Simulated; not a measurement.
One relaxed cell of RuSe$_{2}$ at several levels

A database entry relaxed whole under r2SCAN at zero pressure (Pa-3, No. 205):

```xyz
12
Lattice="5.9709 0.0000 0.0000 0.0000 5.9709 0.0000 0.0000 0.0000 5.9709" Properties=species:S:1:pos:R:3 pbc="T T T"
Ru    0.0000    0.0000    0.0000
Ru    2.9854    0.0000    2.9854
Ru    2.9854    2.9854    0.0000
Ru    0.0000    2.9854    2.9854
Se    2.2714    2.2714    2.2714
Se    0.7141    3.6995    5.2568
Se    5.2568    0.7141    3.6995
Se    3.6995    5.2568    0.7141
Se    3.6995    3.6995    3.6995
Se    5.2568    2.2714    0.7141
Se    0.7141    5.2568    2.2714
Se    2.2714    0.7141    5.2568
```

Its volume is 17.74 Å³ an atom, +1.9 % against the entry's 17.41, a cell as deposited in COD (1990).

Single points on this cell with plane-wave PAW DFT (r2SCAN 500 eV, hybrids 420 eV; fermi-dirac occupations of width 0.020 eV; no moments): r2SCAN on a 6×6×6 Γ-centred mesh; HSE06 on a 4×4×4 Γ-centred mesh; PBE0 on a 4×4×4 Γ-centred mesh.

Problem. How do gap, pressure and charges move from level to level?

Solution. The runs give:

```csv
level,"gap (eV), or kind",pressure (GPa),Bader charge of Ru (e),Bader charge of Se (e)
r2SCAN,0.51,0.0,+0.41,-0.20
HSE06,1.31,-3.1,+0.37,-0.18
PBE0,2.00,-3.0,+0.37,-0.19
```

Under r2SCAN the gap is 0.51 eV, over mesh and band path. HSE06 moves it by +0.80 eV and PBE0 by +1.49 eV; PBE0 keeps its exact exchange at long range, which widens the gap over HSE06's by 0.69 eV on their common mesh. The charge on Ru goes from +0.41 to +0.37 e under HSE06.

Caveats: the relaxation kept the start's symmetry; HSE06 is read on its mesh and at the zone's corners, PBE0 on its mesh alone; hybrid pressures are good to a few tenths of a GPa; no spin-orbit coupling, which narrows gaps of heavier elements; pressure is positive in compression.

Cost: 4 timed runs behind this (inputs of 12 atoms) took 81 s to 11 min of wall time each, on 4 threads of Intel Xeon Platinum 8488C (Sapphire Rapids). Launch command: `dft run input.yaml --threads 4 --pin off --max-ram 10240MiB --backend cpu --events-out ev --progress --plain --runs-dir out`. The hosts were shared, so the times are rough. The program was a development build.
